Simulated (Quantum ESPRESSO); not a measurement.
Crystal: La2Sb.

```
La Sb
1.0
    -2.31450    2.31450    9.04900
     2.31450   -2.31450    9.04900
     2.31450    2.31450   -9.04900
La Sb
4 2
Cartesian
  0.0000 0.0000 12.3012
  0.0000 0.0000 5.7968
  2.3145 0.0000 0.0000
  0.0000 2.3145 0.0000
  0.0000 0.0000 15.6059
  0.0000 0.0000 2.4921
```

Base run:

- Program: Quantum ESPRESSO 7.5
- Functional: LDA
- Potentials or basis: GBRV 1.5 LDA
- Cutoff: 612 eV
- Density cutoff: 4898 eV
- k mesh: 8 × 8 × 8
- Occupations: fermi-dirac, width 0.05 eV
- Spin: no spin polarisation

Its results: band gap on the k mesh none (metal or under the smearing width); pressure -3.0 GPa; largest force 0.089 eV/Å.

Task: The run is repeated on the same cell with these changes: functional from LDA to PBE; potentials or basis from GBRV 1.5 LDA to GBRV 1.5 PBE. What comes out?

Result: Band gap on the k mesh none (metal or under the smearing width); pressure 1.1 GPa; largest force 0.058 eV/Å.

Caveats: some levels on the path didn't converge; spin-orbit coupling is left out, which moves the levels of the heavy elements.

Wall time of the runs with 6 atoms in the input: PBE band structure, 31 min; LDA band structure, 33 min. They ran on 2 MPI ranks of Arm Neoverse V1. Each time covers all that its run computed. The hosts were shared with other jobs, which can slow a run.
